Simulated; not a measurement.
**Gaps and dielectric constants of crystals without defects**

Calculated with a plane-wave PAW code (scalar-relativistic, PAW set soft_2), not measured. Relaxed cells. The gap on the k mesh can miss the band edges; the gap over the zone comes from a search for them. Dielectric tensors: diagonal (one value where isotropic), with the ions clamped and with them free. Semilocal functionals make gaps too small and dielectric constants too large; crystals with a static constant over 60 are left out as too near to an instability.

```
               crystal  method  k mesh  gap on the mesh (eV)  gap over the zone (eV)  ε, ions clamped       ε, static  notes
     KLuS2 (group 166)  PBEsol   6×6×6                  2.10                    2.10      5.6 5.6 4.2   14.3 14.3 7.8      a
       ZnS (group 216)  PBEsol   6×6×6                  2.09                    2.09              6.1             9.0      a
       BaS (group 225)  PBEsol   6×6×6                  2.04                    2.04              5.0            14.8      –
       GaN (group 186)  PBEsol   6×6×4                  1.87                    1.88      5.8 5.8 6.0  10.1 10.1 11.2      a
   LiLa2HO3 (group 71)  PBEsol   8×8×8                  1.81                    1.81      5.5 5.2 5.9  34.5 26.6 34.3      –
  LuBi2IO4 (group 123)  PBEsol   6×6×2                  1.49                    1.47      7.2 7.2 6.2  27.3 27.3 19.1      a
La2Cu2SeSO2 (group 99)  PBEsol   4×4×2                  1.46                    1.47      8.4 8.4 7.1  22.9 22.9 17.6      a
       GaP (group 216)  PBEsol   6×6×6                  1.50                    1.45             10.6            12.6      a
 LuBi2BrO4 (group 123)  PBEsol   6×6×2                  1.26                    1.26      6.4 6.4 5.6  26.5 26.5 17.9      a
       SiC (group 216)  PBEsol   8×8×8                  1.24                    1.24              7.1            10.4      a
```

Notes: a, dielectric response loosely converged with the k mesh.

Run times: 30 timed runs behind this took 0.59 s to 6.4 min of wall time each (median 5.3 s), on 8 threads of various Arm Neoverse and Intel Xeon processors. For example: PBEsol cell relaxation (10 runs, 2 to 8 atoms), 1 to 48 s each; PBEsol phonon run (10 runs), 3 s to 6.4 min each. Launch command of the longest: `dft run input.yaml --threads 8 --pin off --max-ram 14336MiB --backend cpu --events-out ev --progress --plain --runs-dir out`. This isn't a like-for-like benchmark. The hosts were shared with other jobs. The program was a development build.
